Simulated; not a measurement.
Runs of the program on LaS. Symmetry: Fm-3m, No. 225, cubic system. Conventional cell: a = 5.854 Å, b = 5.854 Å, c = 5.854 Å, α = 90.00°, β = 90.00°, γ = 90.00°. La (site symmetry m-3m) has 6 S at 2.93 Å as nearest neighbours. S (site symmetry m-3m) has 6 La at 2.93 Å as nearest neighbours.

| task | level | U | cell | k mesh | cutoff (eV) | smearing | basis error allowed | mesh quality | gap on the mesh (eV) | pressure (GPa) | relaxed volume (Å³/atom) |
| --- | --- | --- | --- | --- | --- | --- | --- | --- | --- | --- | --- |
| single point | PBE | - | as given | 5 × 5 × 5 | 148 | fermi-dirac 0.02 eV | 0.003 eV/atom | coarse | none | 1.2 | - |
| elastic constants | LDA | - | as given | 6 × 6 × 6 | 177 | fermi-dirac 0.05 eV | 0.001 eV/atom | coarse | none | -3.9 | - |
| relaxation of cell and atoms | LDA+U | La f U = 4.0 eV | relaxed | 8 × 8 × 8 | - | fermi-dirac 0.05 eV | 0.001 eV/atom | not flagged | none | 0.0 | (a) |
| relaxation of cell and atoms | revPBE+D4 | - | relaxed | 8 × 8 × 8 | - | fermi-dirac 0.05 eV | 0.001 eV/atom | not flagged | - | 0.0 | (b) |
| single point | PBE | - | as given | 8 × 8 × 8 | 168 | gaussian 0.015 eV | 0.001 eV/atom | not flagged | none | 1.3 | - |
| single point | PBE | - | as given | 8 × 8 × 8 | 168 | gaussian 0.028 eV | 0.001 eV/atom | not flagged | none | 1.3 | - |
| single point | PBEsol | - | as given | 8 × 8 × 8 | 168 | gaussian 0.1 eV | 0.001 eV/atom | not flagged | none | -2.0 | - |
| relaxation of cell and atoms | BLYP | - | relaxed | 8 × 8 × 8 | - | fermi-dirac 0.05 eV | 0.001 eV/atom | not flagged | - | 0.0 | 26.91 |

Alike in all rows: potentials or basis all-electron LAPW, scalar-relativistic; no spin polarisation.

Problem. Fill in the values left out.

Solution. (a) 24.31; (b) 24.65.

Caveats: some runs use coarse meshes; the k mesh is thin for a metal, which can move the energy by tens of meV per atom (some runs); a metal's response needs a denser mesh (some runs); the cell is more than 3 GPa from zero pressure, which shifts response properties (some runs); elastic constants of metals need much finer meshes, so these are rough (some runs); U is the effective U less J, on atomic orbitals that reach past the spheres (some runs); U without spin polarisation on a metal has little footing (some runs).

A k mesh can miss the band edges, and the runs leave out spin-orbit coupling on La.

A gap of «none» marks a metal or a gap under the smearing width.

Wall time of the runs with 2 atoms in the input: PBE single point (3 runs), 1.4 to 3.7 s each; PBEsol single point, 3.5 s; revPBE+D4 cell relaxation, 11 s; BLYP cell relaxation, 15 s; LDA+U cell relaxation, 16 s; LDA elastic-constant run, 19 s. They ran on 2 threads of Arm Neoverse V1. Launch command: `dft run input.yaml --threads 2 --pin off --max-ram 6144MiB --backend cpu --events-out ev --progress --plain --runs-dir out`. This isn't a like-for-like benchmark. The hosts were shared with other jobs. The program was a development build.
